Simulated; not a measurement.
## From the elastic tensor of TiAl$_{3}$ at 5 GPa (stress–strain coefficients) to moduli and sound speeds

These are results of an electronic-structure code, DFT PBE, scalar-relativistic, plane waves, PAW, not measurements. Cutoff 420 eV, 16×16×16 k-points (Γ-centred), Fermi-Dirac smearing of 0.15 eV. No spin polarisation.

Symmetry: I4/mmm, No. 139, tetragonal system. Conventional cell: a = 3.798 Å, b = 3.798 Å, c = 8.473 Å, α = 90.00°, β = 90.00°, γ = 90.00°. Ti (site symmetry 4/mmm) has 12 Al at 2.69 to 2.84 Å as nearest neighbours. Al (site symmetry 4/mmm) is surrounded by 4 Ti at 2.69 Å and 8 Al at 2.84 Å. Al (site symmetry -4m2) is surrounded by 8 Al at 2.69 to 2.84 Å and 4 Ti at 2.84 Å.

In a metal, frequencies and elastic constants depend on the k mesh and the smearing, soft modes and shear constants most.

Relaxed-ion constants (GPa, on the Cartesian axes of the calculation):
```
218.8 100.3  60.0   0.0   0.0   0.0
100.3 218.8  60.0   0.0   0.0   0.0
 60.0  60.0 247.4   0.0   0.0   0.0
  0.0   0.0   0.0 105.0   0.0   0.0
  0.0   0.0   0.0   0.0 105.0   0.0
  0.0   0.0   0.0   0.0   0.0 142.6
```

Density 3.500 g/cm³; 4 atoms in 61.10 Å³.

The values that follow are for a polycrystal of randomly turned grains, by Hill's mean where one number stands.

With S = C⁻¹: B_V = (C11+C22+C33+2(C12+C13+C23))/9, G_V = (C11+C22+C33−C12−C13−C23+3(C44+C55+C66))/15, 1/B_R = S11+S22+S33+2(S12+S13+S23), 15/G_R = 4(S11+S22+S33−S12−S13−S23)+3(S44+S55+S66); Hill is their mean. Then v_l = √((B+4G/3)/ρ), v_t = √(G/ρ), v_m = [(2/v_t³+1/v_l³)/3]^(−1/3) and Θ = (ħ/k_B)·v_m·(6π²n/V)^(1/3) for n atoms in the volume V; E = 9BG/(3B+G), ν = (3B−2G)/(2(3B+G)) and A^U = 5G_V/G_R + B_V/B_R − 6.

```
Bulk modulus, Voigt / Reuss / Hill          : 125.0 / 125.0 / 125.0 GPa
Shear modulus, Voigt / Reuss / Hill         : 101.5 / 93.7 / 97.6 GPa
Young's modulus                             : 232 GPa
Poisson ratio                               : 0.190
Pugh ratio B/G                              : 1.28
Universal anisotropy index                  : 0.42
Longitudinal and transverse sound speeds    : 8537 and 5280 m/s
Debye temperature from the mean sound speed : 699 K
```

Cost: 1 run of about 9.1 core-minutes, on Intel Xeon Platinum 8488C (Sapphire Rapids) (shared hosts).

The compressed TiAl₃ lattice resists shear strongly relative to its bulk modulus. C12 lies well below C66 and C13 well below C44, far from the balance expected for central forces. This points to directional bonding, probably from hybridisation between Ti 3d and Al 3p states, and is consistent with the low Poisson ratio of 0.190.

The anisotropy is almost entirely one of shear. The Voigt and Reuss bulk moduli coincide because the larger C33 is offset by the weaker coupling of c to the basal plane, so a and c shorten almost equally under hydrostatic load. Within the basal plane, by contrast, the shear governed by C11 − C12 is much softer than that governed by C66, which accounts for much of the gap between the Voigt and Reuss shear moduli.

The tensor is positive definite, so the crystal is stable against small homogeneous strains at this pressure. The low B/G fits the known brittleness of the compound, but that also depends on dislocation mobility and cleavage, which elastic constants alone don't determine.
